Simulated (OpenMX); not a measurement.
Crystal: MnRh.

```
Rh Mn
1.0
     3.04400    0.00000    0.00000
     0.00000    3.04400    0.00000
     0.00000    0.00000    3.04400
Rh Mn
1 1
Cartesian
  1.5220 1.5220 1.5220
  0.0000 0.0000 0.0000
```

Base run:

```yaml
Program: OpenMX 3.8.5
Functional: PBE
Dispersion: D4
Potentials_or_basis: OpenMX 2013 PBE set, Rh7.0-s3p2d2, Mn6.0-s3p2d2, grid cutoff 400 Ry
k_mesh: 7 × 7 × 7
Occupations: fermi-dirac, width 0.05 eV
Spin: collinear spin, ferromagnetic start
Starting_moments: "[0.6, 4.0] μB"
```

Its results: band gap on the k mesh none (metal or under the smearing width); pressure -4.3 GPa; net moment 4.07 μB per cell; site moments Rh +0.33; Mn +3.75 μB.

Q: The run is repeated on the same cell with these changes: dispersion from D4 to none. What comes out?

A: Band gap on the k mesh none (metal or under the smearing width); pressure 1.4 GPa; net moment 4.07 μB per cell; site moments Rh +0.33; Mn +3.75 μB.

Dispersion adds attraction, which lowers the pressure at fixed volume and, as a term added to the energy, leaves the levels alone.

Caveats: the basis of atomic orbitals isn't converged, which shifts pressures, moduli and gaps; pairwise dispersion overbinds metals, which lowers pressure and volume (some runs).

Wall times with 2 atoms in the input: PBE single point, 3.1 min; PBE+D4 single point, 3.2 min. They ran on one thread of Arm Neoverse V1. Each time covers all that its run computed. The hosts were shared with other jobs, which can slow a run.
